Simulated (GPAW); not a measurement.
# SnS2 (Berndtite-2T) (P-3m1) in GPAW: a series of runs

Aim: see how the results for SnS2 (Berndtite-2T) move with the level of theory and the settings. Levels: PBE, optPBE-vdW, PBEsol. Tasks: equation of state, band structure.

All numbers are computed with GPAW 26.7.0; they aren't measurements. Logs are shortened: lines on timing, memory, paths and dates and some standing lists are left out, and cuts for length are marked. The log counts tension as positive stress, the text compression.

## Step 1: The structure

The structure is trigonal, space group P-3m1 (No. 164). The conventional cell has a = 3.639 Å, b = 3.639 Å, c = 5.868 Å, α = 90.00°, β = 90.00°, γ = 120.00°. Around Sn (site symmetry -3m) lie 6 S at 2.56 Å. Around S (site symmetry 3m) lie 3 Sn at 2.56 Å.

## Step 2: Equation of state, PBE

File run.py:

```python
from ase.eos import EquationOfState
from ase.io import Trajectory, read
from ase.units import GPa
from gpaw import GPAW

atoms = read('SnS2.cif')

traj = Trajectory('eos.traj', 'w')
volumes, energies = [], []
for x in [0.94, 0.96, 0.98, 1.0, 1.02, 1.04, 1.06]:
    a = atoms.copy()
    a.set_cell(atoms.cell * x**(1 / 3), scale_atoms=True)
    calc = GPAW(mode='fd',
                h=0.16,
                xc='PBE',
                kpts={'size': (6, 6, 3), 'gamma': True},
                occupations={'name': 'fermi-dirac', 'width': 0.05},
                nbands=24,
                convergence={'density': 1e-05, 'energy': 1e-05},
                maxiter=150,
                txt=f'eos-{x:.2f}.txt')
    a.calc = calc
    energies.append(a.get_potential_energy(force_consistent=True))
    volumes.append(a.get_volume())
    calc.write(f'eos-{x:.2f}.gpw')
    traj.write(a)
    print(f'{x:.2f} {volumes[-1]:10.4f} A^3 {energies[-1]:14.6f} eV', flush=True)

v0, e0, B = EquationOfState(volumes, energies, eos='birchmurnaghan').fit()
print(f'V0 = {v0:.4f} A^3, E0 = {e0:.6f} eV, B0 = {B / GPa:.2f} GPa')
```

File SnS2.cif:

```cif
data_SnS2
_cell_length_a 3.63900000
_cell_length_b 3.63900000
_cell_length_c 5.86800000
_cell_angle_alpha 90.00000000
_cell_angle_beta 90.00000000
_cell_angle_gamma 120.00000000
_space_group_name_H-M_alt 'P-3m1'
_space_group_name_Hall '-P 3 2"'
_space_group_IT_number 164
loop_
_space_group_symop_operation_xyz
'x,y,z'
'-x,-y,-z'
'-y,x-y,z'
'y,-x+y,-z'
'-x+y,-x,z'
'x-y,x,-z'
'y,x,-z'
'-y,-x,z'
'x-y,-y,-z'
'-x+y,y,z'
'-x,-x+y,-z'
'x,x-y,z'
loop_
_atom_site_label
_atom_site_type_symbol
_atom_site_symmetry_multiplicity
_atom_site_Wyckoff_symbol
_atom_site_fract_x
_atom_site_fract_y
_atom_site_fract_z
_atom_site_occupancy
Sn1 Sn 1 a 0.0000000000 0.0000000000 0.0000000000 1
S1 S 2 d 0.6666666667 0.3333333333 0.7500000000 1
```

Potentials or basis: GPAW PAW data sets (gpaw-data 1.2.1), fd.

The run is started by

```bash
$ OMP_NUM_THREADS=1 python run.py
```

The program printed:

```text
__  _  _
 | _ |_)|_||  |
 |__||  | ||/\| - 26.7.0

Input parameters:
  mode=FD(),
  convergence={'density': 1e-05, 'energy': 1e-05},
  h=0.16,
  kpts=MonkhorstPack(size=(6, 6, 3), gamma=True),
  maxiter=150,
  nbands=24,
  occupations=Occupations(name='fermi-dirac', width=0.05),
  xc=XC(name='PBE')

Diagonalizing LCAO Hamiltonian
Converting LCAO to fd mode

            S

         S

       Sn

Atoms  # Å, Bohr magnetons
|   | symbol |         x |        y |        z |    initial magnetic moments |
|---|--------|-----------|----------|----------|-----------------------------|
| 0 |     Sn |  0.000000 | 0.000000 | 0.000000 | ( 0.0000,  0.0000,  0.0000) |
| 1 |      S |  1.782357 | 1.029044 | 4.311158 | ( 0.0000,  0.0000,  0.0000) |
| 2 |      S | -0.000000 | 2.058089 | 1.437053 | ( 0.0000,  0.0000,  0.0000) |

Unit cell  # Å
| periodic |         x |        y |        z |  lengths |     angles |
|----------|-----------|----------|----------|----------|------------|
|      yes |  3.564714 | 0.000000 | 0.000000 | 3.564714 |  90.000000 |
|      yes | -1.782357 | 3.087133 | 0.000000 | 3.564714 |  90.000000 |
|      yes |  0.000000 | 0.000000 | 5.748211 | 5.748211 | 120.000000 |

Number of symmetries: 12
Symmetry operations  # r_c * U_cc + t_c -> r_c
|    | kind |            matrix            |
|----|------|------------------------------|
|  0 |  σ   |  1, 1, 0,  0,-1, 0,  0, 0, 1 |
|  1 |  S6  |  1, 1, 0, -1, 0, 0,  0, 0,-1 |
|  2 |  E   |  1, 0, 0,  0, 1, 0,  0, 0, 1 |
|  3 |  C2  |  1, 0, 0, -1,-1, 0,  0, 0,-1 |
|  4 |  C2  |  0, 1, 0,  1, 0, 0,  0, 0,-1 |
|  5 |  C3  |  0, 1, 0, -1,-1, 0,  0, 0, 1 |
|  6 |  S6  |  0,-1, 0,  1, 1, 0,  0, 0,-1 |
|  7 |  σ   |  0,-1, 0, -1, 0, 0,  0, 0, 1 |
|  8 |  σ   | -1, 0, 0,  1, 1, 0,  0, 0, 1 |
|  9 |  i   | -1, 0, 0,  0,-1, 0,  0, 0,-1 |
| 10 |  C3  | -1,-1, 0,  1, 0, 0,  0, 0, 1 |
| 11 |  C2  | -1,-1, 0,  0, 1, 0,  0, 0,-1 |

BZ-sampling:
  Number of BZ points: 108
  Number of IBZ points: 17

  Monkhorst-Pack size: [6, 6, 3]
  Monkhorst-Pack shift: [0.08333333333333333, 0.08333333333333333, 0.0]

K-points  # in reciprocal-cell coordinates
|     |                                coordinates |     weight |
|-----|--------------------------------------------|------------|
|   0 | (  0.00000000,   0.00000000,   0.00000000) | 0.00925926 |
|   1 | (  0.00000000,   0.00000000,   0.33333333) | 0.01851852 |
|   2 | (  0.16666667,   0.00000000,  -0.33333333) | 0.05555556 |
|   3 | (  0.16666667,   0.00000000,   0.00000000) | 0.05555556 |
|   4 | (  0.16666667,   0.00000000,   0.33333333) | 0.05555556 |
|   5 | (  0.33333333,  -0.16666667,   0.00000000) | 0.05555556 |
|   6 | (  0.33333333,  -0.16666667,   0.33333333) | 0.11111111 |
|   7 | (  0.33333333,   0.00000000,  -0.33333333) | 0.05555556 |
|   8 | (  0.33333333,   0.00000000,   0.00000000) | 0.05555556 |
|   9 | (  0.33333333,   0.00000000,   0.33333333) | 0.05555556 |
| ... |                                            |            |
|  16 | (  0.50000000,   0.50000000,   0.33333333) | 0.05555556 |

Uniform wave function grid shape: (np.int64(20), np.int64(20), np.int64(36))
Spin-components: 1 (collinear spins)
Bands:           24
Projectors:      16
Spin-degeneracy: 2
Datatype:        complex128

Parallelization:
  kpt:    1
  domain: 1
  band:   1

Density:
  Valence electrons: 26.0
  Components: 1
  Grid points: [20 20 36]
  Charge: 0.0  # |e|

Potential:
  Grid points: [20 20 36]

species:
  Sn:
    name:    Tin
    Z:       50.0
    valence: 14
    core:    36
    charge:  0.0  # [|e|]
    compensation charges:
      type: gauss
      rc: 0.38  # [Å]
      lmax: 2
    cutoffs:
      filter: 2.23  # [Å]
      core: 2.35  # [Å]
    projectors
    | kind |    occ | energy [eV] | rcut [Å] |
    |------|--------|-------------|----------|
    |   5s |  2.000 |     -10.538 |    1.201 |
    |   5p |  2.000 |      -3.696 |    1.270 |
    |   4d | 10.000 |     -25.845 |    1.185 |
    |    s |        |      16.674 |    1.201 |
    |    p |        |      23.515 |    1.270 |
    |    d |        |       1.367 |    1.185 |

    Using partial waves for Sn as LCAO basis

  S:
    name:    Sulfur
    Z:       16.0
    valence: 6
    core:    10
    charge:  0.0  # [|e|]
    compensation charges:
      type: gauss
      rc: 0.24  # [Å]
      lmax: 2
    cutoffs:
      filter: 1.77  # [Å]
      core: 1.66  # [Å]
    projectors
    | kind |    occ | energy [eV] | rcut [Å] |
    |------|--------|-------------|----------|
    |   3s |  2.000 |     -17.254 |    0.974 |
    |   3p |  4.000 |      -7.008 |    0.979 |
    |    s |        |       9.957 |    0.974 |
    |    p |        |      20.203 |    0.979 |
    |    d |        |       0.000 |    0.900 |

    Using partial waves for S as LCAO basis

Reference energy: -189725.933102  # eV

eigensolver:
  PPCG
  Converge bands: occupied
  niter=2

density mixing:
  MSR1-Mixer
  Pratt-step length: 0.05
  Maximum mixing coefficient: 0.75
  Old densities: 10
  SVD Regularization: 0.005
  Good broyden scale: 1.0
  Trust region scale: 1.0
  Backstep threshold: 4.0
  History deletion threshold: 6.0
  Fourier metric: weight=20.0, sigma=0.015

occupation numbers:
  Fermi-Dirac:
    width: 0.0500  # eV

FastPoissonSolver using
    Stencil: 8*3+1=25 point O(h^6) finite-difference Laplacian
    FFT axes: [np.int64(0), np.int64(1), np.int64(2)]
    FST axes: []

xc functional:
  name: PBE with 2 nearest neighbor stencil
interpolation: tri-quintic # 5. degree polynomial

convergence criteria:
- Maximum integral of absolute [dens]ity change: 1e-05 electrons / valence electron
- Maximum [total energy] change in last 3 cyles: 1e-05 eV / valence electron
- Maximum integral of absolute [eigenst]ate change: 4e-08 eV^2 / valence electron
maximum number of iterations: 150

SCF iterations
|iter     | |      energy | eigst |  dens |
|---------|-|-------------|-------|-------|
|iter:   1| |  -13.535159 | +0.69 |       |
|iter:   2| |  -13.505845 | -0.45 | -1.13 |
|iter:   3| |  -13.256929 | -0.67 | -1.18 |
|iter:   4| |  -13.160344 | -1.43 | -1.51 |
|iter:   5| |  -13.144808 | -1.86 | -1.84 |
|iter:   6| |  -13.145005 | -2.73 | -2.33 |
|iter:   7| |  -13.145051c| -3.73 | -3.24 |
|iter:   8| |  -13.145058c| -4.59 | -3.72 |
|iter:   9| |  -13.145059c| -5.31 | -4.28 |
|iter:  10| |  -13.145059c| -6.08 | -4.79 |
|iter:  11| |  -13.145059c| -6.82 | -5.46c|
|iter:  12| |  -13.145059c| -7.49c| -5.82c|

Converged in 12 steps
Energy contributions relative to reference atoms: (reference = -189725.933102)

Energy contributions:
  Kinetic:          33.520977
  Coulomb:         -29.295598
  Zero:              0.207741
  External:          0.000000
  Xc:              -17.578178
  Entropy:          -0.000000
  Spinorbit:         0.000000
  ----------------------------
  Free energy:     -13.145059
  Extrapolated:    -13.145059

dipole moment: (-5.917863, -10.250039, -19.085473)  # |e|*Ang

Fermi level: 6.300
Eigenvalues  # (at kpt = [0.000, 0.000, 0.000])
| band index |      eig [eV] | occ [0-2] |
|------------|---------------|-----------|
|          0 |       -15.506 |     2.000 |
|        ... |               |           |
|          5 |        -8.856 |     2.000 |
|          6 |        -6.520 |     2.000 |
|          7 |        -0.329 |     2.000 |
|          8 |         4.801 |     2.000 |
|          9 |         4.801 |     2.000 |
|         10 |         5.122 |     2.000 |
[... 8 lines left out ...]
|         19 |        15.033 |     0.000 |
|         20 |        16.730 |     0.000 |
|        ... |               |           |
|         23 |        17.402 |     0.000 |

Gap: 1.567 eV
Transition (v -> c):
  (s=0, k=0, n=12, [0.00, 0.00, 0.00]) -> (s=0, k=16, n=13, [0.50, 0.50, 0.33])
Direct/indirect transitions are different
Direct gap: 2.171 eV
Transition at: (s=0, k=15, n=12, [0.50, 0.50, 0.00])
# Writing to eos-0.94.gpw (mode='')
```

It took 6.4 min on 1 thread of Arm Neoverse V1, shared host; peak memory 0.52 GiB.

Results:

```yaml
Equilibrium_volume: 23.58 Å³/atom
Bulk_modulus_at_fixed_shape_and_positions: 69 GPa
Pressure_derivative_of_the_bulk_modulus: "5.3 (rough: it moves with the points fitted)"
```

Energy against volume, from the lowest point:
```tsv
volume (Å³/atom)	energy (meV/atom)
21.086	71.24
21.535	45.73
21.983	26.61
22.432	13.05
22.880	4.45
23.329	0.24
23.778	0.00
```

Caveat: the cell was scaled at fixed shape and fractional positions, which overstates the stiffness of a crystal with free parameters, most of all of layers and chains; this functional lacks dispersion, which binds the layers, so the pressure and a relaxed spacing across them are unreliable.

[end of part 1 of 3]
